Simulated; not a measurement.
Computed with DFT PBE+D3(BJ), scalar-relativistic, plane waves, PAW. Settings: cutoff 420 eV, Γ-centred meshes spaced at most about 0.3 Å⁻¹, and about 0.25 Å⁻¹ or finer for metals (2π included), Gaussian smearing. No spin polarisation.

All energies are static (0 K, no zero-point motion).

Compare these two cells of Ti2C, each relaxed at this level.

1.

```xyz
12
Lattice="0.0000 4.2591 4.2591 4.2591 0.0000 4.2591 4.2591 4.2591 0.0000" Properties=species:S:1:pos:R:3 pbc="T T T"
Ti    7.4954    5.2819    5.2819
Ti    7.4954    7.4954    7.4954
Ti    5.2819    5.2819    7.4954
Ti    5.3659    3.1523    5.3659
Ti    3.1523    3.1523    3.1523
Ti    3.1523    5.3659    5.3659
Ti    5.3659    5.3659    3.1523
Ti    5.2819    7.4954    5.2819
C     1.0648    1.0648    1.0648
C     1.0648    3.1943    3.1943
C     3.1943    3.1943    1.0648
C     3.1943    1.0648    3.1943
```

2.

```xyz
3
Lattice="3.0247 0.0000 0.0000 -1.5123 2.6194 0.0000 0.0000 0.0000 4.8384" Properties=species:S:1:pos:R:3 pbc="T T T"
Ti    0.0000    1.7463    3.6739
Ti    1.5123    0.8731    1.1645
C     0.0000    0.0000    0.0000
```

Question: Which is lower in energy, and by how much?

Answer: Cell 1 is lower, by 50 meV/atom. Cell 1 has space group Fd-3m (No. 227), 12.9 Å³/atom and no gap on its mesh; cell 2 has the anti-cadmium iodide type, space group P-3m1 (No. 164), 12.8 Å³/atom and no gap. In cell 1, Ti has 3 C at 2.09 Å and 12 Ti at 2.89–3.13 Å; C is surrounded by 6 Ti at 2.09 Å. In cell 2, around Ti lie 3 C at 2.10 Å and 12 Ti at 2.91–3.06 Å; around C lie 6 Ti at 2.10 Å. Origin: cell 1, reached from a Materials Project cell; cell 2, invented. Shaken at random and relaxed again, cell 2 came back. Checks on cell 2: no imaginary mode at Γ (other wave vectors untested).
